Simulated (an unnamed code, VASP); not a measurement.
This is a calculation of Fe3Ge for the unnamed code.

input.yaml

```yaml
crystal:
  lattice:
    - [3.7322932667, 0.0, 0.0]
    - [0.0, 3.7322932667, 0.0]
    - [0.0, 0.0, 3.7322932667]
  atoms:
    - { symbol: Ge, position: [0.0, 0.0, 0.0] }
    - { symbol: Fe, position: [0.5, 0.0, 0.5], spin: 3.0 }
    - { symbol: Fe, position: [0.5, 0.5, 0.0], spin: 3.0 }
    - { symbol: Fe, position: [0.0, 0.5, 0.5], spin: 3.0 }
kpoints:
  mp_grid: { grid: [7, 7, 7] }
scf:
  occupations: { method: fermi_dirac, width: 0.05 }
hamiltonian:
  xc: pbesol
  pseudopotentials: { kind: all_electron, lapw: { basis_error: 0.001 } }
magnetization:
  spin_polarized: true
output:
  forces: true
  stress: true
  eigenvalues: true
```

Potentials or basis: all-electron LAPW, scalar-relativistic.

Command:

```bash
$ dft run input.yaml --threads 4 --pin off --max-ram 12288MiB --backend cpu --events-out ev --progress --plain --runs-dir out
```

Question: Translate it to VASP 6.6.1. Potentials there: VASP PAW PBE potentials, release 64 (Ge_d, Fe).

Answer: As run (the cutoff follows the program's own potentials):

Contents of INCAR:

```
SYSTEM = Fe3Ge
PREC     = Accurate       ! precision mode
ENCUT    = 520            ! plane-wave cutoff, eV
EDIFF    = 1E-6           ! SCF threshold, eV
ISMEAR   = -1             ! smearing method
SIGMA    = 0.05           ! smearing width, eV
LREAL    = .FALSE.        ! projectors in reciprocal space
LASPH    = .TRUE.         ! aspherical terms in the spheres
NELM     = 150            ! most SCF steps
ALGO     = Fast           ! electronic algorithm
ISIF     = 2              ! what is computed and relaxed
LWAVE    = .FALSE.        ! write WAVECAR
LCHARG   = .TRUE.         ! write CHGCAR
ISPIN    = 2              ! spin polarisation
MAGMOM   = 0 3 3 3        ! initial moments
LORBIT   = 11             ! projections on sites
LMAXMIX  = 4              ! l up to which the mixer works
GGA      = PS             ! functional
LELF     = .TRUE.         ! ELF
LVHAR    = .TRUE.       
NBANDS   = 31             ! bands
```

The input KPOINTS:

```
Automatic mesh
0
G
  7 7 7
  0 0 0
```

The input POSCAR:

```
Fe3Ge
1.0
    3.7322932667      0.0000000000      0.0000000000
    0.0000000000      3.7322932667      0.0000000000
    0.0000000000      0.0000000000      3.7322932667
Ge Fe
1 3
Direct
    0.0000000000      0.0000000000      0.0000000000
    0.5000000000      0.0000000000      0.5000000000
    0.5000000000      0.5000000000      0.0000000000
    0.0000000000      0.5000000000      0.5000000000
```

Potentials or basis: VASP PAW PBE potentials, release 64 (Ge_d, Fe).

The run is started by

```bash
$ cat potpaw_PBE.64/Ge_d/POTCAR potpaw_PBE.64/Fe/POTCAR > POTCAR
$ mpirun -np 1 vasp_std > vasp.out
```

Both were run:

|  | VASP | unnamed code | unnamed code less VASP |
| --- | --- | --- | --- |
| gap on the k mesh at the Fermi level (eV) | none | none | - |
| pressure (GPa) | -17.3 | -17.4 | -0.17 |
| net moment per atom (μB) | 1.73 | 1.73 | 0.000 |
| size of the moment on the site where the two differ most (μB) | 2.36 | 2.40 | +0.037 |

Site moments also hang on the region over which each program counts them. A gap of «none» marks a metal or a gap that the smearing closes. The unnamed code ran all-electron here, so the differences hold the error of VASP's frozen core and of both bases.

Caveats: so large a pressure means that the cell lies far from this level's equilibrium, or that cutoff or potentials fall short (VASP); the potentials were made for another functional, which shifts forces and pressure (VASP).

How long it took:

|  | unnamed code | VASP |
| --- | --- | --- |
| wall time | 11 s | not given |
| run on | 4 threads | 1 core |
| processor | Arm Neoverse V2 | Intel Xeon Platinum 8488C (Sapphire Rapids) |
| launch command | `dft run input.yaml --threads 4 --pin off --max-ram 12288MiB --backend cpu --events-out ev --progress --plain --runs-dir out` | `mpirun -np 1 vasp_std > vasp.out` |

Each time is that of a single run on a shared host, so it is rough. A run may also have computed things that aren't shown. The unnamed code was a development build.
